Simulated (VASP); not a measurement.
# Density of states: which plane-wave cutoff (eV) is enough?

VASP 6.6.1, density of states with PBE. Wanted: density of states by 0.5 eV bins within 8 %; centre of the states within 12 eV below the valence top within 0.03 eV; states at the Fermi level within 8 %.

For each material the setting was tightened step by step while the others stayed fixed. A value counts as enough if it and every tighter one keep the quantity within half of the tolerance of the tightest run.

| Material | Density of states by 0.5 eV bins: plane-wave cutoff (eV) | Centre of the states within 12 eV below the valence top: plane-wave cutoff (eV) | States at the Fermi level: plane-wave cutoff (eV) |
|---|---|---|---|
| Pt (Fm-3m) | 230 | 230 | ≤ 180 |
| Au (Fm-3m) | 230 | 230 | ≤ 180 |
| Ru (P6_3/mmc) | 240 | 240 | ≤ 190 |
| Al₂Au (Fm-3m) | 240 | 240 | ≤ 190 |
| NiAl (Pm-3m) | 270 | ≤ 220 | ≤ 220 |
| Cu (Fm-3m) | 300 | ≤ 240 | ≤ 240 |
| Cu (I4/mmm) | 300 | ≤ 240 | ≤ 240 |
| Li (Im-3m) | 500 | 500 | ≤ 400 |

A ≤ means that even the loosest run tried was enough; a > means that the value before the tightest run was still off, so the need isn't settled.

## The tuned input of one series: Ru (P6_3/mmc), density of states

PBE; PAW potentials Ru_pv (PBE set).

INCAR.step1:
```
SYSTEM = Ru
GGA      = PE             ! functional
ISMEAR   = 1              ! smearing method
SIGMA    = 0.1            ! smearing width, eV
LWAVE    = .False.        ! write WAVECAR
LCHARG   = .True.         ! write CHGCAR
NBANDS   = 30             ! bands
PREC     = Normal         ! precision mode
LASPH    = .True.         ! aspherical terms in the spheres
LREAL    = .False.        ! projectors in reciprocal space
ALGO     = Normal         ! electronic algorithm
EDIFF    = 0.001          ! SCF threshold, eV
NELM     = 120            ! most SCF steps
GGA_COMPAT= .False.      
ENCUT    = 240            ! plane-wave cutoff, eV
LMAXMIX  = 4              ! l up to which the mixer works
```

INCAR.step2, as INCAR.step1 but for:
```
- ISMEAR = 1
- SIGMA = 0.1
- LCHARG = .True.
+ ISMEAR = -5
+ LCHARG = .False.
+ NEDOS = 301
+ LORBIT = 11
+ EMIN = -1.0864
+ EMAX = 20.9136
+ ICHARG = 11
```

KPOINTS.step1:
```
k-points
0
Gamma
  13 13 7
```

KPOINTS.step2:
```
Automatic mesh
0
Gamma
  23 23 13
  0 0 0
```

POSCAR:
```
Ru
1.0
    2.7058000000      0.0000000000      0.0000000000
   -1.3529000000      2.3432915376      0.0000000000
    0.0000000000      0.0000000000      4.2819000000
Ru
2
Direct
    0.6666666667      0.3333333333      0.7500000000
    0.3333333333      0.6666666667      0.2500000000
```

Commands (each step's output is kept before the next begins):
```
cat potpaw_PBE.64/Ru_pv/POTCAR > POTCAR
cp INCAR.step1 INCAR
cp KPOINTS.step1 KPOINTS
mpirun -np 1 vasp_std > vasp.out
cp INCAR.step2 INCAR
cp KPOINTS.step2 KPOINTS
mpirun -np 1 vasp_std > vasp.out
```

Timing: 8 timed runs behind this (PBE relaxation) took 4.4 to 38 min of wall time each (median 11 min), on one MPI rank of various AMD EPYC and Intel Xeon processors. The hosts were shared with other jobs, which can slow a run.
